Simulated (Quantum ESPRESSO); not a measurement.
# SiO2 (R32) in Quantum ESPRESSO: further runs

Aim: see how the results for SiO2 move with the level of theory and the settings. Levels: r2SCAN, LDA. Tasks: band structure.

Program: Quantum ESPRESSO 7.5. These are calculated values, not measurements. Logs are shortened: lines on timing, memory, paths and dates and some standing lists are left out, and cuts for length are marked.

**1. Starting point**

The structure is trigonal, space group R32 (No. 155). Conventional cell: a = 7.951 Å, b = 7.951 Å, c = 7.850 Å, α = 90.00°, β = 90.00°, γ = 120.00°. Si (site symmetry 2) has 4 O at 1.61 to 1.62 Å as nearest neighbours. O (site symmetry 2) has 2 Si at 1.61 Å as nearest neighbours. O (site symmetry 2) is surrounded by 2 Si at 1.62 Å.

The cell comes from a database or a generator and needn't be the stable form of this composition.

**2. Band structure, r2SCAN**

pw.in reads:

```
&CONTROL
  calculation = 'scf'
  prefix = 'pwscf'
  outdir = './tmp'
  pseudo_dir = './pseudo'
  tprnfor = .true.
  tstress = .true.
  disk_io = 'low'
/
&SYSTEM
  ibrav = 0
  celldm(1) = 8
  nat = 9
  ntyp = 2
  ecutwfc = 88
  nbnd = 33
  input_dft = 'r2scan'
  occupations = 'smearing'
  smearing = 'fd'
  degauss = 0.00367493
  nosym = .true.
/
&ELECTRONS
  conv_thr = 1d-08
  electron_maxstep = 120
  mixing_beta = 0.5
/
ATOMIC_SPECIES
Si    28.0850 Si_ONCV_PBE-1.2.upf
O     15.9990 O_ONCV_PBE-1.2.upf
CELL_PARAMETERS alat
  0.9390928063389   0.5421854845382   0.6180686090334
 -0.9390928063389   0.5421854845382   0.6180686090334
  0.0000000000000  -1.0843709690763   0.6180686090334
ATOMIC_POSITIONS crystal
Si     0.2843290800    0.5000000000    0.7156709200
Si     0.5000000000    0.7156709200    0.2843290800
Si     0.7156709200    0.2843290800    0.5000000000
O      0.3335183350    0.6664816650    0.0000000000
O      0.6664816650    0.0000000000    0.3335183350
O      0.0000000000    0.3335183350    0.6664816650
O      0.6905117700    0.5000000000    0.3094882300
O      0.5000000000    0.3094882300    0.6905117700
O      0.3094882300    0.6905117700    0.5000000000
K_POINTS automatic
5 5 5 0 0 0
```

bands.in reads:

```
&CONTROL
  calculation = 'bands'
  prefix = 'pwscf'
  outdir = './tmp'
  pseudo_dir = './pseudo'
  disk_io = 'low'
  verbosity = 'high'
/
&SYSTEM
  ibrav = 0
  celldm(1) = 8
  nat = 9
  ntyp = 2
  ecutwfc = 88
  nbnd = 33
  input_dft = 'r2scan'
  occupations = 'smearing'
  smearing = 'fd'
  degauss = 0.00367493
  nosym = .true.
/
&ELECTRONS
  conv_thr = 1d-08
  electron_maxstep = 120
  mixing_beta = 0.5
  diago_full_acc = .true.
  startingwfc = 'random'
/
ATOMIC_SPECIES
Si    28.0850 Si_ONCV_PBE-1.2.upf
O     15.9990 O_ONCV_PBE-1.2.upf
CELL_PARAMETERS alat
  0.9390928063389   0.5421854845382   0.6180686090334
 -0.9390928063389   0.5421854845382   0.6180686090334
  0.0000000000000  -1.0843709690763   0.6180686090334
ATOMIC_POSITIONS crystal
Si     0.2843290800    0.5000000000    0.7156709200
Si     0.5000000000    0.7156709200    0.2843290800
Si     0.7156709200    0.2843290800    0.5000000000
O      0.3335183350    0.6664816650    0.0000000000
O      0.6664816650    0.0000000000    0.3335183350
O      0.0000000000    0.3335183350    0.6664816650
O      0.6905117700    0.5000000000    0.3094882300
O      0.5000000000    0.3094882300    0.6905117700
O      0.3094882300    0.6905117700    0.5000000000
K_POINTS crystal
60
 0.0000000000  0.0000000000  0.0000000000 1
 0.0552031661 -0.0697968339  0.0552031661 1
 0.1104063321 -0.1395936679  0.1104063321 1
 0.1656094982 -0.2093905018  0.1656094982 1
 0.2208126642 -0.2791873358  0.2208126642 1
 0.2760158303 -0.3489841697  0.2760158303 1
 0.3312189963 -0.4187810037  0.3312189963 1
 0.3864221624 -0.4885778376  0.3864221624 1
 0.4416253284 -0.5583746716  0.4416253284 1
 0.5000000000 -0.5000000000  0.5000000000 1
 0.4883250657 -0.4116749343  0.4883250657 1
 0.4766501314 -0.3233498686  0.4766501314 1
 0.4649751970 -0.2350248030  0.4649751970 1
 0.4533002627 -0.1466997373  0.4533002627 1
 0.4416253284 -0.0583746716  0.4416253284 1
 0.4299503941  0.0299503941  0.4299503941 1
 0.4182754598  0.1182754598  0.4182754598 1
 0.4066005255  0.2066005255  0.4066005255 1
 0.3949255911  0.2949255911  0.3949255911 1
 0.3832506568  0.3832506568  0.3832506568 1
 0.3406672505  0.3406672505  0.3406672505 1
 0.2980838442  0.2980838442  0.2980838442 1
 0.2555004379  0.2555004379  0.2555004379 1
 0.2129170316  0.2129170316  0.2129170316 1
 0.1703336253  0.1703336253  0.1703336253 1
 0.1277502189  0.1277502189  0.1277502189 1
 0.0851668126  0.0851668126  0.0851668126 1
 0.0425834063  0.0425834063  0.0425834063 1
 0.0000000000  0.0000000000  0.0000000000 1
 0.0625000000 -0.0625000000  0.0000000000 1
 0.1250000000 -0.1250000000  0.0000000000 1
 0.1875000000 -0.1875000000  0.0000000000 1
 0.2500000000 -0.2500000000  0.0000000000 1
 0.3125000000 -0.3125000000  0.0000000000 1
 0.3750000000 -0.3750000000  0.0000000000 1
 0.4375000000 -0.4375000000  0.0000000000 1
 0.5000000000 -0.5000000000  0.0000000000 1
 0.5116749343 -0.4883250657 -0.0883250657 1
 0.5233498686 -0.4766501314 -0.1766501314 1
 0.5350248030 -0.4649751970 -0.2649751970 1
 0.5466997373 -0.4533002627 -0.3533002627 1
 0.5583746716 -0.4416253284 -0.4416253284 1
 0.6167493432 -0.3832506568 -0.3832506568 1
 0.6000708656 -0.3285005630 -0.3285005630 1
 0.5833923880 -0.2737504692 -0.2737504692 1
 0.5667139104 -0.2190003753 -0.2190003753 1
 0.5500354328 -0.1642502815 -0.1642502815 1
 0.5333569552 -0.1095001877 -0.1095001877 1
 0.5166784776 -0.0547500938 -0.0547500938 1
 0.5000000000  0.0000000000  0.0000000000 1
 0.5000000000 -0.0500000000  0.0500000000 1
 0.5000000000 -0.1000000000  0.1000000000 1
 0.5000000000 -0.1500000000  0.1500000000 1
 0.5000000000 -0.2000000000  0.2000000000 1
 0.5000000000 -0.2500000000  0.2500000000 1
 0.5000000000 -0.3000000000  0.3000000000 1
 0.5000000000 -0.3500000000  0.3500000000 1
 0.5000000000 -0.4000000000  0.4000000000 1
 0.5000000000 -0.4500000000  0.4500000000 1
 0.5000000000 -0.5000000000  0.5000000000 1
```

Potentials or basis: SG15 PBE 1.2.

The run is started by

```
OMP_NUM_THREADS=1 mpirun -n 2 pw.x -nk 2 -in pw.in > pw.out
OMP_NUM_THREADS=1 mpirun -n 2 pw.x -nk 2 -in bands.in > bands.out
```

pw.out:

```text
This program is part of the open-source Quantum ESPRESSO suite
     for quantum simulation of materials; please cite
         "P. Giannozzi et al., J. Phys.:Condens. Matter 21 395502 (2009);
         "P. Giannozzi et al., J. Phys.:Condens. Matter 29 465901 (2017);
         "P. Giannozzi et al., J. Chem. Phys. 152 154105 (2020);
     in publications or presentations arising from this work. More details at

     IMPORTANT: XC functional enforced from input :
     Exchange-correlation= R2SCAN
                           (   0   0   0   0   0 497 498)
     Any further DFT definition will be discarded
     Please, verify this is what you really want

     K-points division:     npool     =       2
     Subspace diagonalization in iterative solution of the eigenvalue problem:
     a serial algorithm will be used

     G-vector sticks info
     --------------------
     sticks:   dense  smooth     PW     G-vecs:    dense   smooth      PW
     Sum        2763    2763    767               107789   107789   15765

     Using Slab Decomposition

     bravais-lattice index     =            0
     lattice parameter (alat)  =       8.0000  a.u.
     unit-cell volume          =     966.7503 (a.u.)^3
     number of atoms/cell      =            9
     number of atomic types    =            2
     number of electrons       =        48.00
     number of Kohn-Sham states=           33
     kinetic-energy cutoff     =      88.0000  Ry
     charge density cutoff     =     352.0000  Ry
     scf convergence threshold =      1.0E-08
     mixing beta               =       0.5000
     number of iterations used =            8  plain     mixing
     Exchange-correlation= R2SCAN
                           (   0   0   0   0   0 497 498)

     celldm(1)=   8.000000  celldm(2)=   0.000000  celldm(3)=   0.000000
     celldm(4)=   0.000000  celldm(5)=   0.000000  celldm(6)=   0.000000

     crystal axes: (cart. coord. in units of alat)
               a(1) = (   0.939093   0.542185   0.618069 )
               a(2) = (  -0.939093   0.542185   0.618069 )
               a(3) = (   0.000000  -1.084371   0.618069 )

     reciprocal axes: (cart. coord. in units 2 pi/alat)
               b(1) = (  0.532429  0.307398  0.539314 )
               b(2) = ( -0.532429  0.307398  0.539314 )
               b(3) = (  0.000000 -0.614796  0.539314 )

     PseudoPot. # 1 for Si read from file:
     Si_ONCV_PBE-1.2.upf
     Pseudo is Norm-conserving, Zval =  4.0
     Generated using ONCVPSP code by D. R. Hamann
     Using radial grid of  602 points,  4 beta functions with:
                l(1) =   0
                l(2) =   0
                l(3) =   1
                l(4) =   1

     PseudoPot. # 2 for O  read from file:
     O_ONCV_PBE-1.2.upf
     Pseudo is Norm-conserving, Zval =  6.0
     Generated using ONCVPSP code by D. R. Hamann
     Using radial grid of  602 points,  4 beta functions with:
                l(1) =   0
                l(2) =   0
                l(3) =   1
                l(4) =   1

     atomic species   valence    mass     pseudopotential
     Si                4.00    28.08500     Si( 1.00)
     O                 6.00    15.99900     O ( 1.00)

     No symmetry found

   Cartesian axes

     site n.     atom                  positions (alat units)
         1        Si     tau(   1) = (  -0.2025350  -0.3508009   0.9271029  )
         2        Si     tau(   2) = (  -0.2025350   0.3508009   0.9271029  )
         3        Si     tau(   3) = (   0.4050700   0.0000000   0.9271029  )
         4        O      tau(   4) = (  -0.3126835   0.5421855   0.6180686  )
         5        O      tau(   5) = (   0.6258881  -0.0003009   0.6180686  )
         6        O      tau(   6) = (  -0.3132047  -0.5418846   0.6180686  )
         7        O      tau(   7) = (   0.1789082   0.3098781   0.9271029  )
         8        O      tau(   8) = (   0.1789082  -0.3098781   0.9271029  )
         9        O      tau(   9) = (  -0.3578165   0.0000000   0.9271029  )

     number of k points=    63  Fermi-Dirac smearing, width (Ry)=  0.0037
                       cart. coord. in units 2pi/alat
        k(    1) = (   0.0000000   0.0000000   0.0000000), wk =   0.0160000
        k(    2) = (   0.0000000  -0.1229592   0.1078629), wk =   0.0320000
        k(    3) = (   0.0000000  -0.2459183   0.2157258), wk =   0.0320000
        k(    4) = (  -0.1064857   0.0614796   0.1078629), wk =   0.0320000
        k(    5) = (  -0.1064857  -0.0614796   0.2157258), wk =   0.0320000
        k(    6) = (  -0.1064857  -0.1844387   0.3235887), wk =   0.0320000
[... 55 lines left out ...]
        k(   62) = (   0.3194572   0.3073979  -0.1078629), wk =   0.0320000
        k(   63) = (   0.3194572   0.1844387  -0.0000000), wk =   0.0320000

     Dense  grid:   107789 G-vectors     FFT dimensions: (  60,  60,  60)

     WARNING: libxc functional with ID  497 depends
      on external parameters: check the user_guide of
      QE if you need to modify them or to check their
      default values.

     WARNING: libxc functional with ID  498 depends
      on external parameters: check the user_guide of
      QE if you need to modify them or to check their
      default values.

     Initial potential from superposition of free atoms

     starting charge      47.8556, renormalised to      48.0000
     Starting wfcs are random

     Self-consistent Calculation

     iteration #  1     ecut=    88.00 Ry     beta= 0.50
     Davidson diagonalization with overlap
     ethr =  1.00E-02,  avg # of iterations = 11.1

     total energy              =    -215.93449361 Ry
     estimated scf accuracy    <      81.41727584 Ry

     iteration #  2     ecut=    88.00 Ry     beta= 0.50
     Davidson diagonalization with overlap
     ethr =  1.00E-02,  avg # of iterations =  1.0
[... 83 lines left out ...]
     total energy              =    -216.34626015 Ry
     estimated scf accuracy    <       0.00000003 Ry

     iteration # 14     ecut=    88.00 Ry     beta= 0.50
     Davidson diagonalization with overlap
     ethr =  5.36E-11,  avg # of iterations =  1.0

     End of self-consistent calculation

          k = 0.0000 0.0000 0.0000 ( 13431 PWs)   bands (ev):

   -20.6058 -19.0683 -19.0683 -18.6569 -18.5024 -18.5024  -8.5248  -8.5248
    -5.8057  -5.1186  -5.1186  -4.7316  -3.8750  -2.7174  -2.7174  -1.9511
    -1.8836  -1.8836  -1.8222  -0.9502  -0.9502  -0.4642  -0.4642  -0.1236
     6.1954   9.8163  10.2029  10.4352  10.4352  11.1527  11.1527  11.8523
    11.9394

          k = 0.0000-0.1230 0.1079 ( 13464 PWs)   bands (ev):
[... 209 lines left out ...]
   -20.2790 -19.6252 -19.0418 -18.6041 -18.4992 -18.4543  -8.6829  -7.3410
    -6.0499  -5.4159  -5.1261  -4.9256  -3.8022  -2.8485  -2.5229  -2.4296
    -2.0357  -1.7095  -1.5804  -1.1029  -1.0006  -0.9434  -0.5178  -0.3662
     7.9679   8.9392  10.0780  10.3475  11.0302  11.3687  11.5926  12.2811
    12.5177

          k = 0.3195-0.0615-0.1079 ( 13464 PWs)   bands (ev):

   -20.3600 -19.5551 -18.9883 -18.6226 -18.4903 -18.4649  -8.7027  -7.5997
    -5.8211  -5.4673  -5.1970  -4.8166  -3.8199  -2.8775  -2.5300  -2.4474
    -1.9013  -1.7872  -1.6087  -1.0987  -1.0006  -0.8116  -0.5029  -0.2221
     7.6147   9.0062   9.7552  10.4733  10.8860  11.2546  11.8565  12.1667
    12.3341

          k = 0.3195-0.1844 0.0000 ( 13470 PWs)   bands (ev):

   -20.3063 -19.5230 -19.1221 -18.6239 -18.4843 -18.4488  -8.4150  -7.7244
    -5.8130  -5.5464  -5.2699  -4.7861  -3.8269  -2.9107  -2.5347  -2.4768
    -1.9609  -1.7574  -1.5248  -1.0836  -1.0396  -0.7110  -0.6628  -0.2858
     7.8042   9.3322   9.7735  10.5383  10.7726  10.9017  11.7629  12.1805
    12.6987
[... 259 lines left out ...]
   -20.3063 -19.5230 -19.1221 -18.6239 -18.4843 -18.4488  -8.4150  -7.7244
    -5.8130  -5.5464  -5.2699  -4.7861  -3.8269  -2.9107  -2.5347  -2.4768
    -1.9609  -1.7574  -1.5248  -1.0836  -1.0396  -0.7110  -0.6628  -0.2858
     7.8042   9.3322   9.7735  10.5383  10.7726  10.9017  11.7629  12.1805
    12.6870

     the Fermi energy is     4.8226 ev

!    total energy              =    -216.34626015 Ry
     estimated scf accuracy    <          1.8E-09 Ry
     smearing contrib. (-TS)   =      -0.00000000 Ry
     internal energy E=F+TS    =    -216.34626015 Ry

     The total energy is F=E-TS. E is the sum of the following terms:
     one-electron contribution =    -169.81349764 Ry
     hartree contribution      =     106.80752483 Ry
     xc contribution           =     -50.90469172 Ry
     ewald contribution        =    -102.43559563 Ry

     convergence has been achieved in  14 iterations

     Forces acting on atoms (cartesian axes, Ry/au):

     atom    1 type  1   force =     0.00224138    0.00388218   -0.00000003
     atom    2 type  1   force =     0.00224137   -0.00388222    0.00000002
     atom    3 type  1   force =    -0.00448276   -0.00000004    0.00000000
     atom    4 type  2   force =    -0.00414771   -0.00000006    0.00000007
     atom    5 type  2   force =     0.00207387    0.00359203    0.00000007
     atom    6 type  2   force =     0.00207391   -0.00359199   -0.00000000
     atom    7 type  2   force =     0.00445002    0.00770772    0.00000006
     atom    8 type  2   force =     0.00444994   -0.00770763   -0.00000008
     atom    9 type  2   force =    -0.00890002    0.00000000   -0.00000010

     Total force =     0.018696     Total SCF correction =     0.000011

     Computing stress (Cartesian axis) and pressure

          total   stress  (Ry/bohr**3)                   (kbar)     P=       12.68
   0.00008608   0.00000000  -0.00000000           12.66        0.00       -0.00
   0.00000000   0.00008608  -0.00000000            0.00       12.66       -0.00
  -0.00000000  -0.00000000   0.00008647           -0.00       -0.00       12.72

=------------------------------------------------------------------------------=
   JOB DONE.
=------------------------------------------------------------------------------=
```

Wall time 26 min (2 MPI ranks of Arm Neoverse V1, shared host); peak memory 0.86 GiB.

Results:

```
Free energy             : -2943.5408 eV
Pressure                : 1.3 GPa
Largest force           : 0.229 eV/Å
Band gap on the k mesh  : 6.30 eV, indirect (least direct gap 6.32 eV)
Band gap along the path : 6.30 eV, indirect (least direct gap 6.32 eV)
```

Forces on the atoms (eV/Å):
```
Si   0.058  0.100  0.000
Si   0.058 -0.100  0.000
Si  -0.115  0.000  0.000
O   -0.107  0.000  0.000
O    0.053  0.092  0.000
O    0.053 -0.092  0.000
O    0.114  0.198  0.000
O    0.114 -0.198  0.000
O   -0.229  0.000  0.000
```

Levels at the corners of the path, in eV from the valence-band top:
```csv
point,band 22,band 23,band 24,band 25,band 26,band 27
Γ,-0.35,-0.35,-0.01,6.30,9.93,10.31
P,-0.92,-0.90,-0.60,9.28,9.84,10.04
Z,-0.99,-0.78,-0.78,9.32,9.80,10.44
Q,-0.93,-0.73,-0.39,9.20,9.75,9.76
Γ,-0.35,-0.35,-0.01,6.30,9.93,10.31
F,-0.82,-0.46,-0.16,8.67,9.39,9.57
P1,-0.92,-0.90,-0.60,9.28,9.84,10.04
Q1,-0.93,-0.73,-0.39,9.20,9.75,9.76
L,-0.80,-0.29,-0.05,8.00,8.43,9.81
Z,-0.99,-0.78,-0.78,9.32,9.80,10.44
```

Caveat: the potentials were made for another functional, which shifts forces and pressure; some levels on the path didn't converge. r2SCAN opens gaps a little over a GGA but as a rule still falls short of measured ones.

(Continued in part 2 of 2.)
